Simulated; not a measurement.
The system is EuGe3Pt.

```xyz
5
Lattice="-2.2317 2.2317 5.0312 2.2317 -2.2317 5.0312 2.2317 2.2317 -5.0312" Properties=species:S:1:pos:R:3 pbc="T T T"
Pt    0.0000    0.0000    6.5156
Eu    0.0000    0.0000    0.0000
Ge    2.2317    0.0000    2.5849
Ge    0.0000    2.2317    2.5849
Ge    0.0000    0.0000    4.0703
```

```yaml
Program: an electronic-structure code
Task: relaxation of cell and atoms
Functional: PBEsol
Potentials_or_basis: built-in PAW
Cutoff: "420 eV (not typed: the program's choice for these potentials)"
k_mesh: 8 × 8 × 8
Occupations: fermi-dirac, width 0.05 eV
Spin: collinear spin, ferromagnetic start
Starting_moments: "[0.0, 7.0, 0.0, 0.0, 0.0] μB"
```

At the start: volume 20.05 Å³/atom.

Q: How do energy, volume and symmetry change on relaxing?

A: It ends after 5 steps and the volume is 19.63 Å³/atom (-2.1 %); space group I4mm (No. 107, to 0.05 Å); moment 6.76 μB per cell.

Step by step:
| step | energy change (eV) | largest force (eV/Å) | volume (Å³) |
| --- | --- | --- | --- |
| 1 | 0.0000 | 0.1543 | 100.23 |
| 2 | -0.0169 | 0.0359 | 97.62 |
| 3 | -0.0177 | 0.0052 | 98.18 |
| 4 | -0.0178 | 0.0007 | 98.15 |
| 5 | -0.0170 | 0.0006 | 98.15 |

Final structure:
```
CELL_PARAMETERS angstrom
-2.22050 2.22050 4.97679
2.22050 -2.22050 4.97679
2.22050 2.22050 -4.97679
ATOMIC_POSITIONS crystal
Pt 0.64780 0.64780 0.00000
Eu 0.99727 0.99727 0.00000
Ge 0.25807 0.75807 0.50000
Ge 0.75807 0.25807 0.50000
Ge 0.40455 0.40455 0.00000
```

Caveat: the plane-wave basis is chosen anew once the cell has moved, so the energies of steps on either side of that aren't comparable; without U or exact exchange the f levels are misplaced, which can close gaps and shift moments and volumes; the PAW data sets come from PBE, with cores solved anew for the run's functional, which leaves a small shift of forces and pressure.

Timing: the PBEsol cell relaxation behind this (5 atoms in its input) took 2.7 min (wall time) on 2 threads of Intel Xeon Platinum 8259CL (Skylake/Cascade Lake), with a peak memory of 0.79 GiB. Command: `dft run input.yaml --threads 2 --pin off --max-ram 5632MiB --backend cpu --events-out ev --progress --plain --runs-dir out`. The host was shared with other jobs. The program was a development build.
